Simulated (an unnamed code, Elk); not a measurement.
# LiAg by two all-electron programs

```xyz
2
Lattice="3.1680 0.0000 0.0000 0.0000 3.1680 0.0000 0.0000 0.0000 3.1680" Properties=species:S:1:pos:R:3 pbc="T T T"
Li    0.0000    0.0000    0.0000
Ag    1.5840    1.5840    1.5840
```

Atoms are numbered in the order listed.

The cell is COD entry 9008815, as deposited and not checked against the literature; nothing was relaxed.

Methods: DFT, PBE, all-electron LAPW, scalar-relativistic (unnamed code); DFT, PBE, all-electron APW+lo, Dirac cores, scalar-relativistic bands (Elk 11.2.3 with local patches).

For LAPW: a Γ-centred 13×13×13 k mesh, Fermi–Dirac smearing of 0.05 eV, basis error target 0.5 meV/atom, no spin polarisation. Elk uses a Γ-centred 9×9×9 k mesh, Fermi–Dirac smearing of 0.0544 eV, R·Kmax = 8 on the mean sphere radius, lmax = 10.

Levels are in eV from the Fermi level of each run, named by the unnamed code's filling and matched by band index.

```tsv
quantity	unnamed code	Elk	difference
third level below zero at M (0.500, 0.500, 0.000)	-4.335	-4.341	-0.006
highest filled level at M (0.500, 0.500, 0.000)	-3.473	-3.479	-0.006
lowest empty level at M (0.500, 0.500, 0.000)	0.100	0.089	-0.011
third empty level at M (0.500, 0.500, 0.000)	2.366	2.354	-0.012
third level below zero at X (0.000, 0.500, 0.000)	-3.889	-3.894	-0.005
highest filled level at X (0.000, 0.500, 0.000)	-1.366	-1.377	-0.011
third level below zero at Γ (0.000, 0.000, 0.000)	-3.937	-3.943	-0.006
lowest empty level at Γ (0.000, 0.000, 0.000)	6.809	6.818	+0.009
```

**Question.** How closely do the listed levels (all under 8 eV) agree, and where least?

**Answer.** On average within 8 meV; the largest difference is 12 meV, for the third empty level at M (0.500, 0.500, 0.000). Mesh, smearing or basis can differ between the runs, so the differences give a measure of numerical error and don't rank the programs.

Wall time with 2 atoms in the input: unnamed code, 15 s, on one thread (processor not recorded). The unnamed code was a development build.
